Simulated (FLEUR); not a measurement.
# HgSe (F-43m) in FLEUR: notebook

One crystal, HgSe, is run at these levels: LDA (von Barth-Hedin); tasks: band structure, equation of state.

Program: FLEUR MaX-R8.1 (patched build s14). These are calculated values, not measurements. Logs are shortened: lines on timing, memory, paths and dates and some standing lists are left out, and cuts for length are marked.

**What was measured.**

From “The pseudo-binary mercury chalcogenide alloy HgSe0.7S0.3 at high pressure: a mechanism of the zinc blende/cinnabar reconstructive phase transition”, 2002, arxiv:cond-mat/0209548, for a bulk crystal of HgSe: bulk modulus 51.6 ± 0.2 GPa.

How close the calculation comes is told below.

**1. Starting point**

It takes space group F-43m (No. 216, cubic). The conventional cell has a = 6.078 Å, b = 6.078 Å, c = 6.078 Å, α = 90.00°, β = 90.00°, γ = 90.00°. Hg (site symmetry -43m) is surrounded by 4 Se at 2.63 Å. Around Se (site symmetry -43m) lie 4 Hg at 2.63 Å.

**2. Band structure, LDA (von Barth-Hedin)**

The input, inp.xml:

```xml
<?xml version="1.0" encoding="UTF-8" standalone="no"?>
<fleurInput fleurInputVersion="0.39">
   <comment>
      HgSe                                                                                                
   </comment>
   <calculationSetup>
      <cutoffs Kmax="3.8" Gmax="11.8" GmaxXC="11.8" numbands="0"/>
      <scfLoop itmax="60" minDistance="0.00001" maxIterBroyd="15" imix="Anderson" alpha="0.05" precondParam="0.0" spinf="2.0"/>
      <coreElectrons ctail="T" frcor="F" kcrel="0" coretail_lmax="0"/>
      <xcFunctional name="bh" relativisticCorrections="F"/>
      <magnetism jspins="1"/>
      <soc l_soc="F" theta="0.0" phi="0.0" spav="F"/>
      <expertModes spex="0" secvar="F"/>
      <geometryOptimization l_f="F" forcealpha="1.0" forcemix="BFGS" epsdisp="0.00001" epsforce="0.00001"/>
      <ldaU l_linMix="F" mixParam="0.05" spinf="1.0"/>
   </calculationSetup>
   <cell>
      <bzIntegration valenceElectrons="36.0" mode="hist" fermiSmearingEnergy="0.00183747">
         <kPointListSelection listName="default-1"/>
         <!-- k-points included here -->
         <xi:include xmlns:xi="http://www.w3.org/2001/XInclude" href="kpts.xml"> </xi:include>
      </bzIntegration>
[... 30 lines left out ...]
            <valenceConfig>(3d3/2) (3d5/2) (4s1/2) (4p1/2) (4p3/2)</valenceConfig>
            <stateOccupation state="(4p1/2)" spinUp="0.666667" spinDown="0.666667"/>
            <stateOccupation state="(4p3/2)" spinUp="1.333333" spinDown="1.333333"/>
         </electronConfig>
         <energyParameters s="4" p="4" d="4" f="4"/>
         <lo type="SCLO" l="2" n="3" eDeriv="0"/>
         <lo type="SCLO" l="0" n="4" eDeriv="2"/>
         <lo type="SCLO" l="1" n="4" eDeriv="2"/>
         <lo type="SCLO" l="3" n="4" eDeriv="2"/>
      </species>
   </atomSpecies>
   <atomGroups>
      <atomGroup species="Mercury (Hg)">
         <relPos label="                   1">.0000000000 .0000000000 .0000000000</relPos>
         <force calculate="T" relaxXYZ="TTT"/>
      </atomGroup>
      <atomGroup species="Selenium (Se)">
         <relPos label="                   2">-1.000/4.000 -1.000/4.000 -1.000/4.000</relPos>
         <force calculate="T" relaxXYZ="TTT"/>
      </atomGroup>
   </atomGroups>
   <output dos="F" band="F" slice="F">
      <checks vchk="F" cdinf="F"/>
      <bandDOS minEnergy="-.5*Htr" maxEnergy="0.5*Htr" sigma="0.015" storeEVData="T"/>
      <vacuumDOS vacdos="F" integ="F" star="F" nstars="0" locx1="0.0" locy1="0.0" locx2="0.0" locy2="0.0" nstm="0" tworkf="0.0"/>
      <unfoldingBand unfoldBand="F" supercellX="1" supercellY="1" supercellZ="1"/>
      <plotting iplot="0" polar="F">
         <plot TwoD="T" vec1="  1.0  0.0  0.0" vec2="  0.0  1.0  0.0" vec3="  0.0  0.0  1.0" zero="  0.0  0.0  0.0" file="plot"/>
      </plotting>
      <chargeDensitySlicing numkpt="0" minEigenval="0.0" maxEigenval="0.0" nnne="0" pallst="F"/>
      <specialOutput eonly="F"/>
      <magneticCircularDichroism mcd="F" energyLo="-10.0" energyUp="0.0"/>
   </output>
  <!-- We include the file relax.xml here to enable relaxations (see documentation) -->
  <xi:include xmlns:xi="http://www.w3.org/2001/XInclude" href="relax.xml"> <xi:fallback/> </xi:include>
</fleurInput>
```

The input, crystal.txt:

```
HgSe
&input cartesian=F /
0.0000000000  3.0390000000  3.0390000000
3.0390000000  0.0000000000  3.0390000000
3.0390000000  3.0390000000  0.0000000000
1.8897261246
1.0 1.0 1.0

2
80 0.0000000000  0.0000000000  0.0000000000
34 0.7500000000  0.7500000000  0.7500000000

&kpt div1=8 div2=8 div3=8 gamma=T /
```

The input, inp.xml (bands):

```
<?xml version="1.0" encoding="UTF-8" standalone="no"?>
<fleurInput fleurInputVersion="0.39">
   <comment>
      HgSe                                                                                                
   </comment>
   <calculationSetup>
      <cutoffs Kmax="3.8" Gmax="11.8" GmaxXC="11.8" numbands="0"/>
      <scfLoop itmax="60" minDistance="0.00001" maxIterBroyd="15" imix="Anderson" alpha="0.05" precondParam="0.0" spinf="2.0"/>
      <coreElectrons ctail="T" frcor="F" kcrel="0" coretail_lmax="0"/>
      <xcFunctional name="bh" relativisticCorrections="F"/>
      <magnetism jspins="1"/>
      <soc l_soc="F" theta="0.0" phi="0.0" spav="F"/>
      <expertModes spex="0" secvar="F"/>
      <geometryOptimization l_f="F" forcealpha="1.0" forcemix="BFGS" epsdisp="0.00001" epsforce="0.00001"/>
      <ldaU l_linMix="F" mixParam="0.05" spinf="1.0"/>
   </calculationSetup>
   <cell>
      <bzIntegration valenceElectrons="36.0" mode="hist" fermiSmearingEnergy="0.00183747">
         <kPointListSelection listName="path-1"/>
         <!-- k-points included here -->
         <xi:include xmlns:xi="http://www.w3.org/2001/XInclude" href="kpts.xml"> </xi:include>
      </bzIntegration>
      <!-- symmetry operations included here -->
[... 29 lines left out ...]
            <valenceConfig>(3d3/2) (3d5/2) (4s1/2) (4p1/2) (4p3/2)</valenceConfig>
            <stateOccupation state="(4p1/2)" spinUp="0.666667" spinDown="0.666667"/>
            <stateOccupation state="(4p3/2)" spinUp="1.333333" spinDown="1.333333"/>
         </electronConfig>
         <energyParameters s="4" p="4" d="4" f="4"/>
         <lo type="SCLO" l="2" n="3" eDeriv="0"/>
         <lo type="SCLO" l="0" n="4" eDeriv="2"/>
         <lo type="SCLO" l="1" n="4" eDeriv="2"/>
         <lo type="SCLO" l="3" n="4" eDeriv="2"/>
      </species>
   </atomSpecies>
   <atomGroups>
      <atomGroup species="Mercury (Hg)">
         <relPos label="                   1">.0000000000 .0000000000 .0000000000</relPos>
         <force calculate="T" relaxXYZ="TTT"/>
      </atomGroup>
      <atomGroup species="Selenium (Se)">
         <relPos label="                   2">-1.000/4.000 -1.000/4.000 -1.000/4.000</relPos>
         <force calculate="T" relaxXYZ="TTT"/>
      </atomGroup>
   </atomGroups>
   <output dos="F" band="T" slice="F">
      <checks vchk="F" cdinf="F"/>
      <bandDOS minEnergy="-.5*Htr" maxEnergy="0.5*Htr" sigma="0.015" storeEVData="T"/>
      <vacuumDOS vacdos="F" integ="F" star="F" nstars="0" locx1="0.0" locy1="0.0" locx2="0.0" locy2="0.0" nstm="0" tworkf="0.0"/>
      <unfoldingBand unfoldBand="F" supercellX="1" supercellY="1" supercellZ="1"/>
      <plotting iplot="0" polar="F">
         <plot TwoD="T" vec1="  1.0  0.0  0.0" vec2="  0.0  1.0  0.0" vec3="  0.0  0.0  1.0" zero="  0.0  0.0  0.0" file="plot"/>
      </plotting>
      <chargeDensitySlicing numkpt="0" minEigenval="0.0" maxEigenval="0.0" nnne="0" pallst="F"/>
      <specialOutput eonly="F"/>
      <magneticCircularDichroism mcd="F" energyLo="-10.0" energyUp="0.0"/>
   </output>
  <!-- We include the file relax.xml here to enable relaxations (see documentation) -->
  <xi:include xmlns:xi="http://www.w3.org/2001/XInclude" href="relax.xml"> <xi:fallback/> </xi:include>
</fleurInput>
```

Potentials or basis: all-electron, FLAPW.

Run with:

```bash
inpgen -f crystal.txt -profile fastHighL
# inp.xml edited to the form shown
fleur
fleur   # second run, on inp.xml (bands)
```

Output:

```text
Welcome to FLEUR        (www.flapw.de)
      MaX-Release 8.1          (www.max-centre.eu)

 ========== k-point set info ==========
 Selected k-point list: default-1
 k-point list type: mesh
 8 x 8 x 8
 Number of k points: 29

 ------------Calculation Setup---------------------------
 Number of OMP-threads    :            1
 Number of basis functions:          433
 Approximate size of matrices (H+S) per k-point:         0.006 GB
 --------------------------------------------------------
 Iteration:     1   Distance:       8.99022058 me/bohr^3
 Iteration:     2   Distance:       8.27328696 me/bohr^3
 Iteration:     3   Distance:       4.58374928 me/bohr^3
 Iteration:     4   Distance:       1.22068433 me/bohr^3
 Iteration:     5   Distance:       0.94616409 me/bohr^3
 Iteration:     6   Distance:       0.12229760 me/bohr^3
 Iteration:     7   Distance:       0.06710800 me/bohr^3
 Iteration:     8   Distance:       0.04242806 me/bohr^3
 Iteration:     9   Distance:       0.00479270 me/bohr^3
 Iteration:    10   Distance:       0.00406959 me/bohr^3
 Iteration:    11   Distance:       0.00103859 me/bohr^3
 Iteration:    12   Distance:       0.00013817 me/bohr^3
 Iteration:    13   Distance:       0.00011903 me/bohr^3
 Iteration:    14   Distance:       0.00001023 me/bohr^3
 Iteration:    15   Distance:       0.00000087 me/bohr^3

 ********************************************************************
 Run finished successfully
 Stop message:
   all done
 ********************************************************************
```

output (bands):

```text
Welcome to FLEUR        (www.flapw.de)
      MaX-Release 8.1          (www.max-centre.eu)

 ========== k-point set info ==========
 Selected k-point list: path-1
 k-point list type: path
 Number of k points: 60

 ------------Calculation Setup---------------------------
 Number of OMP-threads    :            1
 Number of basis functions:          433
 Approximate size of matrices (H+S) per k-point:         0.006 GB
 --------------------------------------------------------
 Fermi energy correction for metals:
 Fermi energy in bands.* files may not be consistent with last density.
 Please correct it manually (e.g. in band.gnu file).

 Note: Band structure data (together with different weights) is also stored in the banddos.hdf file.
       A convenient way of extracting and plotting the data from that file is by making use of the

 ********************************************************************
 Run finished successfully
 Stop message:
   Charge density postprocessing done.
 ********************************************************************
```

out.xml (last iteration):

```text
<iteration numberForCurrentRun="   15" overallNumber="   15">
         <energyParameters units="Htr">
            <atomicEP atomType="1" spin="1" branch="6s" branchLowest="-4.05" branchHighest="1.55" value="-0.0973139683"/>
            <atomicEP atomType="1" spin="1" branch="6p" branchLowest="-2.12" branchHighest="2.65" value="0.0798176193"/>
            <atomicEP atomType="1" spin="1" branch="5d" branchLowest="-12.49" branchHighest="0.18" value="-0.0744421947"/>
            <atomicEP atomType="1" spin="1" branch="5f" branchLowest="-3.24" branchHighest="2.51" value="0.3775802663"/>
            <loAtomicEP atomType="1" spin="1" branch="5s" branchLowest="-27.86" branchHighest="-4.05" value="-4.0560231814"/>
            <loAtomicEP atomType="1" spin="1" branch="5p" branchLowest="-20.82" branchHighest="-2.12" value="-2.1778082661"/>
            <loAtomicEP atomType="1" spin="1" branch="5p" branchLowest="-20.82" branchHighest="-2.12" value="-2.1778082661"/>
            <loAtomicEP atomType="1" spin="1" branch="5d" branchLowest="-12.49" branchHighest="0.18" value="-0.0992927305"/>
            <loAtomicEP atomType="1" spin="1" branch="5f" branchLowest="-3.24" branchHighest="2.51" value="0.3775686236"/>
            <atomicEP atomType="2" spin="1" branch="4s" branchLowest="-7.44" branchHighest="0.25" value="-0.3286698783"/>
            <atomicEP atomType="2" spin="1" branch="4p" branchLowest="-5.24" branchHighest="0.93" value="0.0110996424"/>
            <atomicEP atomType="2" spin="1" branch="4d" branchLowest="-1.59" branchHighest="2.12" value="0.2765684311"/>
            <atomicEP atomType="2" spin="1" branch="4f" branchLowest="-9.99" branchHighest="3.05" value="0.4429108792"/>
            <loAtomicEP atomType="2" spin="1" branch="3d" branchLowest="-9.99" branchHighest="-1.59" value="-1.5921767551"/>
            <loAtomicEP atomType="2" spin="1" branch="4s" branchLowest="-7.44" branchHighest="0.25" value="-0.3286698783"/>
            <loAtomicEP atomType="2" spin="1" branch="4p" branchLowest="-5.24" branchHighest="0.93" value="0.0080533324"/>
            <loAtomicEP atomType="2" spin="1" branch="4f" branchLowest="-9.99" branchHighest="3.05" value="0.4429095083"/>
         </energyParameters>
         <eigenvalues>
            <eigenvaluesAt spin="1" ikpt="1" k_x="0.00000000" k_y="0.00000000" k_z="0.00000000">
                      -4.0559835546       -2.1540791826       -2.1540791826       -2.1540791826       -1.5920338041
                      -1.5920338041       -1.5920338041       -1.5918799437       -1.5918799437       -0.3402105799
                      -0.1059943868       -0.1059943868       -0.1059943868       -0.0781566949       -0.0781566949
                       0.1154365965        0.1580470097        0.1580470097        0.1580470097        0.3563953622
                       0.3563953622        0.3563953622        0.4606475564        0.5760864715        0.5760864715
                       0.5870038152        0.5870038152        0.5870038152
            </eigenvaluesAt>
            <eigenvaluesAt spin="1" ikpt="2" k_x="0.00000000" k_y="0.00000000" k_z="0.12500000">
                      -4.0559829206       -2.1540778564       -2.1540755609       -2.1540755609       -1.5920301812
[... 31 lines left out ...]
            <spinDependentCharge spin="1" total="36.0000000" interstitial="4.1808972" mtSpheres="31.8191028"/>
            <totalCharge value="36.0000000000"/>
         </valenceDensity>
         <coreStates atomType="     1" atomicNumber=" 80" spin="1" kinEnergy="  22408.9646969137" eigValSum=" -12091.5036062657" lostElectrons=" 0.000231">
            <state n="1" l="0" j="0.5" energy="-3049.2799922914" weight="1.0000000000"/>
            <state n="2" l="0" j="0.5" energy="-539.8064728085" weight="1.0000000000"/>
            <state n="2" l="1" j="0.5" energy="-517.9844833728" weight="1.0000000000"/>
            <state n="2" l="1" j="1.5" energy="-446.4684548971" weight="2.0000000000"/>
            <state n="3" l="0" j="0.5" energy="-127.8543972572" weight="1.0000000000"/>
            <state n="3" l="1" j="0.5" energy="-118.0196981368" weight="1.0000000000"/>
[... 8 lines left out ...]
            <state n="4" l="3" j="2.5" energy="-3.3313199015" weight="3.0000000000"/>
            <state n="4" l="3" j="3.5" energy="-3.1770106614" weight="4.0000000000"/>
         </coreStates>
         <coreStates atomType="     2" atomicNumber=" 34" spin="1" kinEnergy="   2275.2235946964" eigValSum="  -1389.1998139463" lostElectrons=" 0.000115">
            <state n="1" l="0" j="0.5" energy="-458.2390924565" weight="1.0000000000"/>
            <state n="2" l="0" j="0.5" energy="-58.5733751743" weight="1.0000000000"/>
            <state n="2" l="1" j="0.5" energy="-52.5605592085" weight="1.0000000000"/>
            <state n="2" l="1" j="1.5" energy="-51.0290120458" weight="2.0000000000"/>
            <state n="3" l="0" j="0.5" energy="-7.4425992412" weight="1.0000000000"/>
            <state n="3" l="1" j="0.5" energy="-5.3861952495" weight="1.0000000000"/>
            <state n="3" l="1" j="1.5" energy="-5.1700307757" weight="2.0000000000"/>
         </coreStates>
         <allElectronCharges>
            <spinDependentCharge spin="1" total="114.0000000" interstitial="4.1812416" mtSpheres="109.8187584"/>
            <totalCharge value="114.0000000000"/>
         </allElectronCharges>
         <totalEnergy                                    value="   -22079.9945011475" units="Htr">
            <sumOfEigenvalues                            value="   -13518.8065488579">
               <coreElectrons value="-13480.7034202121"/>
               <valenceElectrons value="-38.1031286459"/>
            </sumOfEigenvalues>
            <densityCoulombPotentialIntegral value="-38078.4733256640"/>
            <densityEffectivePotentialIntegral value="-38674.3931208258"/>
            <chargeDenXCDenIntegral value="-449.5597693205"/>
            <FockExchangeEnergyValence value="0.0000000000"/>
            <FockExchangeEnergyCore value="0.0000000000"/>
            <atomTypeDependentContributions atomType="1">
               <electronNucleiInteractionDifferentMTs value="24763.4799494599"/>
               <MadelungTerm value="-45.2142230853"/>
            </atomTypeDependentContributions>
            <atomTypeDependentContributions atomType="2">
               <electronNucleiInteractionDifferentMTs value="2922.0832642844"/>
               <MadelungTerm value="-16.0072041333"/>
            </atomTypeDependentContributions>
            <tkbTimesEntropy value="0.0000219813"/>
            <freeEnergy value="-22079.9945231288"/>
            <extrapolationTo0K value="-22079.9945121382"/>
         </totalEnergy>
         <densityConvergence units="me/bohr^3">
            <chargeDensity spin="1" distance="0.0000008670"/>
         </densityConvergence>
      </iteration>
```

It took 38 s on 1 thread of AMD EPYC 7B13 (Zen 3), shared host; peak memory 0.04 GiB.

What came out:

| Item | Value |
| --- | --- |
| Free energy | -600827.2593 eV |
| Band gap along the path | none (metal or under the smearing width) |
| Valence electrons inside the program's atomic spheres | Hg 17.63; Se 14.19 (radii Hg 2.3, Se 2.3 bohr) |

Levels at the corners of the path, in eV from the Fermi level:
```tsv
point	band 15	band 16	band 17	band 18	band 19	band 20	band 21	band 22
Γ	-6.48	-1.21	-0.05	-0.05	-0.05	5.34	5.34	5.34
X	-6.12	-5.22	-2.39	-2.39	2.63	2.77	8.17	9.66
W	-5.87	-5.44	-2.85	-2.51	3.48	4.94	5.87	7.23
K	-5.96	-5.39	-3.00	-1.96	2.76	4.29	7.70	8.07
Γ	-6.48	-1.21	-0.05	-0.05	-0.05	5.34	5.34	5.34
L	-6.17	-5.67	-1.04	-1.04	0.90	6.12	6.12	6.74
U	-5.96	-5.39	-3.00	-1.96	2.76	4.29	7.70	8.07
W	-5.87	-5.44	-2.85	-2.51	3.48	4.94	5.87	7.23
L	-6.17	-5.67	-1.04	-1.04	0.90	6.12	6.12	6.74
K	-5.96	-5.39	-3.00	-1.96	2.76	4.29	7.70	8.07
U	-5.96	-5.39	-3.00	-1.96	2.76	4.29	7.70	8.07
X	-6.12	-5.22	-2.39	-2.39	2.63	2.77	8.17	9.66
```

Core levels (eV from the Fermi level):
| atom | levels |
| --- | --- |
| 1 Hg | 1s1/2 -82979.5, 2s1/2 -14693.2, 2p1/2 -14099.4, 2p3/2 -12153.4, 3s1/2 -3483.5, 3p1/2 -3215.8, 3p3/2 -2784.9, 4s1/2 -762.6, 3d3/2 -2341.0, 3d5/2 -2248.6, 4p1/2 -647.9, 4p3/2 -543.6, 4d3/2 -356.1, 4d5/2 -336.6, 4f5/2 -95.0, 4f7/2 -90.8 |
| 2 Se | 1s1/2 -12473.7, 2s1/2 -1598.2, 2p1/2 -1434.6, 2p3/2 -1392.9, 3s1/2 -206.9, 3p1/2 -150.9, 3p3/2 -145.0 |

Caveat: spin-orbit coupling is left out, which moves the levels of the heavy elements.

[end of part 1 of 2]
